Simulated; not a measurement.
# CoO (Fm-3m): equation of state

Aim: energy against volume of CoO in PBEsol, for its equilibrium volume and stiffness.

Everything below comes from runs of the program. Logs are shortened: lines on timing, memory, paths and dates and some standing lists are left out, and cuts for length are marked.

## (1) The structure

The structure is cubic, space group Fm-3m (No. 225). Conventional cell: a = 4.263 Å, b = 4.263 Å, c = 4.263 Å, α = 90.00°, β = 90.00°, γ = 90.00°. Around Co (site symmetry m-3m) lie 6 O at 2.13 Å. O (site symmetry m-3m) has 6 Co at 2.13 Å as nearest neighbours.

## (2) Equation of state, PBEsol, collinear spin, ferromagnetic start

Potentials or basis: all-electron LAPW, scalar-relativistic.

No new run: the results of the series are fitted here.

What came out:

- Equilibrium volume: 9.07 Å³/atom (rough: see the caveat)
- Bulk modulus: 180 GPa (rough)

Energy against volume, from the lowest point:
| volume (Å³/atom) | energy (meV/atom) |
| --- | --- |
| 9.103 | 0.00 |
| 9.297 | 3.06 |
| 9.490 | 10.43 |
| 9.684 | 21.68 |
| 9.878 | 36.57 |
| 10.071 | 54.85 |
| 10.265 | 76.23 |

Caveat: the fit is doubtful: noisy points or a state that changes with volume; the minimum lies near or beyond the end of the volumes run.

A run of the PBEsol equation of state behind this (2 atoms in its input) took 99 s of wall time on 2 threads of AMD EPYC 7R13 (Zen 3). The host was shared, and the program was a development build.
